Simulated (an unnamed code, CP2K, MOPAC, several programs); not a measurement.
Energy against volume for GaAs (P6_3mc) from a database structure, at fixed shape and fractional coordinates, computed by several methods (PBE and r2SCAN, where shown, with plane waves in the unnamed code); the cell shown is that of r2SCAN. With free coordinates or axes held, a curve is too stiff, and on another method's shape its minimum isn't the method's own volume. It is hexagonal, P6_3mc (No. 186); conventional cell a = 3.995 Å, c = 6.583 Å, 22.75 Å³ an atom. Around Ga lie 4 As at 2.45–2.46 Å; around As lie 4 Ga at 2.45–2.46 Å. Calculated for a static, non-magnetic cell. Energies count from each curve's lowest point; fits are third-order Birch-Murnaghan.

```yaml
crystal:
  lattice:
    - [3.99491, 0.00000, 0.00000]
    - [-1.99745, 3.45969, 0.00000]
    - [0.00000, 0.00000, 6.58303]
  atoms:
    - { symbol: Ga, position: [0.33333, 0.66667, 0.00005] }
    - { symbol: Ga, position: [0.66667, 0.33333, 0.50005] }
    - { symbol: As, position: [0.33333, 0.66667, 0.37395] }
    - { symbol: As, position: [0.66667, 0.33333, 0.87395] }
```

PM7 (MOPAC), on the shape of the cell shown, as a cluster of 72 atoms at the zone centre:
```
V (Å³/atom)  E (meV/atom)
     20.017        127.74
     21.382         24.06
     22.746          0.00
     24.111         33.52
     25.476        108.59
```
V₀ = 22.56 Å³ an atom and B₀ = 116 GPa.

Problem. PBE/DZVP (CP2K), on the shape of the cell shown, gives
```tsv
V (Å³/atom)	E (meV/atom)
20.017	177.44
21.382	68.98
22.746	15.11
24.111	0.00
25.476	13.96
```
What equilibrium volume and bulk modulus follow?

Solution. V₀ = 24.06 Å³ an atom and B₀ = 59 GPa.

r2SCAN, on the shape of its own relaxed cell:
```tsv
V (Å³/atom)	E (meV/atom)
21.382	20.76
22.064	4.91
22.746	0.00
23.429	4.36
24.111	16.56
```
V₀ = 22.75 Å³ an atom and B₀ = 72 GPa.

Problem. PBE, on the shape of its own relaxed cell, gives
```csv
V (Å³/atom),E (meV/atom)
22.261,18.53
22.971,4.43
23.681,0.00
24.392,3.64
25.102,13.56
```
What equilibrium volume and bulk modulus follow?

Solution. V₀ = 23.69 Å³ an atom and B₀ = 59 GPa.

light PBE (260 eV and a coarse mesh), on the shape of the cell shown:

| V (Å³/atom) | E (meV/atom) |
| --- | --- |
| 20.927 | 90.14 |
| 21.836 | 46.70 |
| 22.746 | 15.84 |
| 23.656 | 0.00 |
| 24.566 | 19.37 |
| 25.476 | 27.64 |

The points scatter about the fit by more than 0.3 meV an atom, since at so low a cutoff the number of plane waves jumps with the volume, so no fit is quoted.

Wall-clock times, where recorded: PBE single point in the unnamed code (11 runs, 4 atoms), 1.1 to 3.5 s each on 2 threads; r2SCAN single point in the unnamed code (5 runs, 4 atoms), 7 to 8.8 s each on 2 threads. They ran on Arm Neoverse V1. The hosts were shared, so the times are rough. The unnamed code was a development build.
